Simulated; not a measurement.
AlAu: the effect of target pressure

AlAu:

```xyz
2
Lattice="3.2239 0.0000 0.0000 0.0000 3.2239 0.0000 0.0000 0.0000 3.2239" Properties=species:S:1:pos:R:3 pbc="T T T"
Au    1.6120    1.6120    1.6120
Al    0.0000    0.0000    0.0000
```

The cell comes from a database or a generator and needn't be the stable form of this composition.

Alike in all runs:

| Item | Value |
| --- | --- |
| Program | unnamed code |
| Task | relaxation of cell and atoms |
| Functional | PBEsol |
| Potentials or basis | built-in PAW |
| Cutoff | 420 eV (not typed: the program's choice for these potentials) |
| k mesh | 8 × 8 × 8 |
| Occupations | fermi-dirac, width 0.05 eV |
| Spin | no spin polarisation |

Each run relaxes the cell or the atoms first.

| target pressure | relaxed volume (Å³/atom) |
| --- | --- |
| 0 GPa | 16.02 |
| 2 GPa | 15.78 |
| 5 GPa | 15.46 |
| 10 GPa | 15.00 |
| 20 GPa | ? |
| 30 GPa | 13.73 |

Problem. What does the run with target pressure 20 GPa give?

Solution. Relaxed volume 14.28 Å³/atom.

Worked out: In Murnaghan's law V^(-B') rises as a straight line in P. The other rows fit best with B' = 5.1, V0 = 16.02 Å³/atom and B0 = 128 GPa, which gives 14.28 Å³/atom at 20 GPa, against the run's 14.28.

Caveats: the plane-wave basis is chosen anew once the cell has moved, so the energies of steps on either side of that aren't comparable; the PAW data sets come from PBE, with cores solved anew for the run's functional, which leaves a small shift of forces and pressure; the volume moved by over 15 % (some runs).

Time and hardware: 6 timed runs behind this (PBEsol cell relaxation; inputs of 2 atoms) needed 5.1 to 7.2 s of wall time each (median 6.6 s), on 2 threads of AMD EPYC 7R43 (Zen 3). Launch command: `dft run input.yaml --threads 2 --pin off --max-ram 5632MiB --backend cpu --events-out ev --progress --plain --runs-dir out`. The hosts were shared, so the times are rough. The program was a development build.
